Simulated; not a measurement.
**ZrAu2: what changed settings do**

All trials start from this input:

```yaml
crystal:
  lattice:
    - [-1.78522135, 1.78522135, 4.41547012]
    - [1.78522135, -1.78522135, 4.41547012]
    - [1.78522135, 1.78522135, -4.41547012]
  atoms:
    - { symbol: Zr, position: [0.0, 0.0, 0.0] }
    - { symbol: Au, position: [0.66831812, 0.66831812, 0.0] }
    - { symbol: Au, position: [0.33168188, 0.33168188, 0.0] }
basis:
  ecutwfc: 420
kpoints:
  mp_grid: { grid: [6, 6, 6] }
hamiltonian:
  xc: pbe
scf:
  occupations: { method: gaussian, width: 0.1 }
output:
  forces: true
  stress: true
  eigenvalues: true
```

Command:

```bash
dft run input.yaml --threads 1 --pin off --max-ram 1331MiB --backend cpu --events-out ev --progress --plain --runs-dir out
```

The run converges in 7 SCF iterations on 30 irreducible k-points: pressure 2.39 GPa, largest force 0.022 eV/Å, no gap.

The inputs are trials, many of them unsound on purpose. Their numbers show the effect of the settings and aren't properties of the material. Each trial's input is given as a difference from the reference's; energies are extrapolated to zero smearing where there is one, and pressure is positive in compression.

Trial 1:

```diff
 basis:
-  ecutwfc: 420
+  ecutwfc: "15 Ha"
 kpoints:
-  mp_grid: { grid: [6, 6, 6] }
+  mp_grid: { grid: [2, 2, 2] }
 hamiltonian:
-  xc: pbe
+  xc: lda
+  dispersion: none
 scf:
-  occupations: { method: gaussian, width: 0.1 }
+  occupations: { method: gaussian, width: 0.38 }
+  mixing: { beta: 0.22, globalisation: backtrack }
+  max_iter: 70
```

The run converges in 9 SCF iterations on 4 irreducible k-points: pressure -6.66 GPa, largest force 0.232 eV/Å, no gap. It warns that the cutoff lies under the recommended one, 420 eV for these potentials.

Trial 2 (volume scaled):

```diff
 crystal:
   lattice:
-    - [-1.78522135, 1.78522135, 4.41547012]
-    - [1.78522135, -1.78522135, 4.41547012]
-    - [1.78522135, 1.78522135, -4.41547012]
+    - [-1.5948576112, 1.5948576112, 3.9446347244]
+    - [1.5948576112, -1.5948576112, 3.9446347244]
+    - [1.5948576112, 1.5948576112, -3.9446347244]
 basis:
-  ecutwfc: 420
+  ecutwfc: 500
 kpoints:
-  mp_grid: { grid: [6, 6, 6] }
+  mp_grid: { grid: [1, 1, 4], shift: [0.25, 0.11, 0.44] }
 hamiltonian:
-  xc: pbe
+  xc: r2scan
```

The run converges in 8 SCF iterations on 4 irreducible k-points: pressure 111 GPa, largest force 1.025 eV/Å, gap on the sampled k-points 0.56 eV (the reference is a metal, so it comes from the sampling or the changed settings). It warns that the mesh lowers the symmetry.

Trial 3:

```diff
 kpoints:
-  mp_grid: { grid: [6, 6, 6] }
+  mp_grid: { grid: [3, 2, 7], shift: [0.5, 0.5, 0.5] }
```

The run converges in 7 SCF iterations on 21 irreducible k-points: energy 38.1 meV per atom below the reference, pressure 2.41 GPa, largest force 0.187 eV/Å. It warns that the mesh lowers the symmetry.

Trial 4:

```diff
 basis:
-  ecutwfc: 420
+  ecutwfc: "11 Ha"
 kpoints:
-  mp_grid: { grid: [6, 6, 6] }
+  mp_grid: { grid: [2, 4, 7] }
 scf:
+  mixing: { beta: 0.11, preconditioner: ldos, globalisation: backtrack }
+  eigensolver: { kind: davidson, full_accuracy: true }
+  max_iter: 57
```

The run converges in 9 SCF iterations on 30 irreducible k-points: energy 136 meV per atom above the reference, pressure 2.24 GPa, largest force 0.151 eV/Å, no gap. It warns that the cutoff lies under the recommended one, 420 eV for these potentials; that the mesh lowers the symmetry.

Trial 5 (volume scaled):

```diff
 crystal:
   lattice:
-    - [-1.78522135, 1.78522135, 4.41547012]
-    - [1.78522135, -1.78522135, 4.41547012]
-    - [1.78522135, 1.78522135, -4.41547012]
+    - [-1.702937257, 1.702937257, 4.2119530861]
+    - [1.702937257, -1.702937257, 4.2119530861]
+    - [1.702937257, 1.702937257, -4.2119530861]
 hamiltonian:
-  xc: pbe
+  xc: pbesol
```

The run converges in 6 SCF iterations on 30 irreducible k-points: pressure 25.50 GPa, largest force 0.124 eV/Å, no gap.

Trial 6:

```diff
 hamiltonian:
+  dispersion: d3bj
```

The run converges in 7 SCF iterations on 30 irreducible k-points: pressure -3.10 GPa, largest force 0.029 eV/Å, no gap.

Trial 7:

```diff
 basis:
-  ecutwfc: 420
+  ecutwfc: "16 Ha"
 kpoints:
-  mp_grid: { grid: [6, 6, 6] }
+  mp_grid: { grid: [2, 3, 7] }
 hamiltonian:
-  xc: pbe
+  xc: r2scan
 scf:
-  occupations: { method: gaussian, width: 0.1 }
+  occupations: { method: fermi_dirac, width: 0.027 }
```

The run converges in 8 SCF iterations on 22 irreducible k-points: pressure 0.12 GPa, largest force 0.157 eV/Å, no gap. It warns that the cutoff lies under the recommended one, 500 eV for these potentials; that the mesh lowers the symmetry.

Trial 8 (one atom moved):

```diff
 crystal:
   atoms:
-    - { symbol: Zr, position: [0.0, 0.0, 0.0] }
+    - { symbol: Zr, position: [0.0056619113, 0.0056619113, 0.0] }
 kpoints:
-  mp_grid: { grid: [6, 6, 6] }
+  mp_grid: { grid: [5, 6, 1] }
 hamiltonian:
-  xc: pbe
+  xc: lda
```

The run converges in 7 SCF iterations on 16 irreducible k-points: pressure -9.62 GPa, largest force 0.416 eV/Å, no gap. It warns that the mesh lowers the symmetry.

Wall times with 3 atoms in the input: LDA single point (2 runs), 2.1 to 5.2 s each; PBE+D3(BJ) single point, 5.8 s; PBE single point (3 runs), 3.8 to 14 s each; PBEsol single point, 6.2 s; r2SCAN single point (2 runs), 6.7 to 11 s each. They ran on one thread (processor not recorded). This isn't a like-for-like benchmark. The program was a development build.
